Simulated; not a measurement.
# TlBiTe2 under changes of volume

One of the cells (34.186 Å³/atom); the others are scaled copies at fixed shape and fractional positions:

```
Bi Tl Te
1.0
     2.26333    1.30673    7.70588
    -2.26333    1.30673    7.70588
     0.00000   -2.61347    7.70588
Bi Tl Te
1 1 2
Direct
  0.50000 0.50000 0.50000
  0.00000 0.00000 0.00000
  0.25000 0.25000 0.25000
  0.75000 0.75000 0.75000
```

* Program: an electronic-structure code
* Functional: LDA
* Potentials or basis: all-electron LAPW, scalar-relativistic
* Cutoff: 163 eV (chosen from the basis error)
* Basis error allowed: 0.002 eV/atom
* k mesh: 7 × 7 × 7
* Occupations: fermi-dirac, width 0.05 eV
* Spin: no spin polarisation

```tsv
volume (Å³/atom)	energy over the lowest point (meV/atom)	pressure (GPa)	gap on the mesh (eV)	largest force (eV/Å)
32.135	0.00	-0.4	0.11	0.647
32.819	3.87	-1.4	0.17	0.696
33.502	?	?	?	?
34.186	22.62	-3.0	0.26	0.781
34.870	36.68	-3.6	0.31	0.818
35.553	53.37	-4.2	0.35	0.852
36.237	72.36	-4.7	0.38	0.883
```

Question: What does the run at 33.502 Å³/atom give?

Answer: Energy over the lowest point 11.56 meV/atom; pressure -2.2 GPa; gap on the mesh 0.22 eV; largest force 0.741 eV/Å.

Worked out: A Birch-Murnaghan fit of order 3 (a polynomial in V^(-2/3)) to the other rows has its minimum at 31.86 Å³/atom, just outside them, with B0 = V·E''(V) = 50 GPa and B' = 4.8 at fixed shape and positions, which overstates the stiffness. It gives 11.55 meV/atom at 33.502 Å³/atom, against the run's 11.56, and -dE/dV = -2.2 GPa, against -2.2. A parabola through the other rows of the gap, of slope 2.4 eV per unit of ln V there, gives 0.22 eV, against the run's 0.22.

Energies are extrapolated to zero smearing.

Caveats: spin-orbit coupling is left out, which as a rule narrows the gap of such compounds by several tenths of an eV; an odd mesh through Γ misses points on the zone boundary, where band edges often lie; the cell's inner coordinates are idealised or old, which leaves forces on the atoms.

Timing: 7 timed runs behind this (LDA single point; inputs of 4 atoms) took 27 to 37 s of wall time each (median 29 s), on 2 threads of Arm Neoverse V1. Launch command: `dft run input.yaml --threads 2 --pin off --max-ram 8192MiB --backend cpu --events-out ev --progress --plain --runs-dir out`. The hosts were shared with other jobs. The program was a development build.
